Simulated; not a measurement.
Below is a relaxed structure of In2Te3. It was relaxed at this level from a Materials Project cell.

Level of theory: DFT PBE, scalar-relativistic, plane waves, PAW. Cutoff 420 eV, Γ-centred mesh, Gaussian smearing, no spin polarisation.

```yaml
crystal:
  lattice:
    - [-2.22990, 6.70028, 3.19859]
    - [2.22990, -6.70028, 3.19859]
    - [2.22990, 6.70028, -3.19859]
  atoms:
    - { symbol: In, position: [0.39990, 0.23948, 0.16043] }
    - { symbol: In, position: [0.07905, 0.23948, 0.83957] }
    - { symbol: Te, position: [0.67829, 0.02719, 0.65110] }
    - { symbol: Te, position: [0.96682, 0.96682, 0.00000] }
    - { symbol: Te, position: [0.37609, 0.02719, 0.34890] }
```

Energies over the elements count from the elements' standard structures at the same level, with no fitted energy shifts.

Question: What space group does it have?

Answer: Imm2 (No. 44). Conventional cell: a = 4.460 Å, b = 13.401 Å, c = 6.397 Å. In has 4 Te at 2.77–2.89 Å; Te on a site of symmetry m is surrounded by 3 In at 2.87–2.89 Å; Te on a site of symmetry mm2 is surrounded by 2 In at 2.77 Å.

Question: How far does it lie from the elements in energy?

Answer: −0.311 eV/atom. It lies below the elements, which doesn't yet make it stable against other compounds or structures.

Question: Is it a metal?

Answer: No, the gap on the 10×10×10 mesh is 0.11 eV.

The last run used a 10×10×10 mesh for its 5-atom cell and Gaussian smearing of 0.01 eV. These runs have no spin–orbit coupling, which can matter for Te. Kohn–Sham gaps at this level usually fall short of measured ones. The missing spin–orbit coupling can work the other way here. The reference form of Te is held partly by dispersion forces, which this level lacks. Small gaps are read on the mesh alone, and bands can cross between its points. A structure relaxed within its symmetry needn't be a true minimum.

Wall-clock times with 5 atoms in the input, where recorded: PBE single point, 31 s; PBE cell relaxation, 11 min. They ran on one thread of Intel Xeon Platinum 8259CL (Skylake/Cascade Lake). Launch command: `dft run input.yaml --threads 1 --pin off --max-ram 2560MiB --backend cpu --events-out ev --progress --plain --runs-dir out`. This isn't a like-for-like benchmark. The hosts were shared with other jobs. The program was a development build.
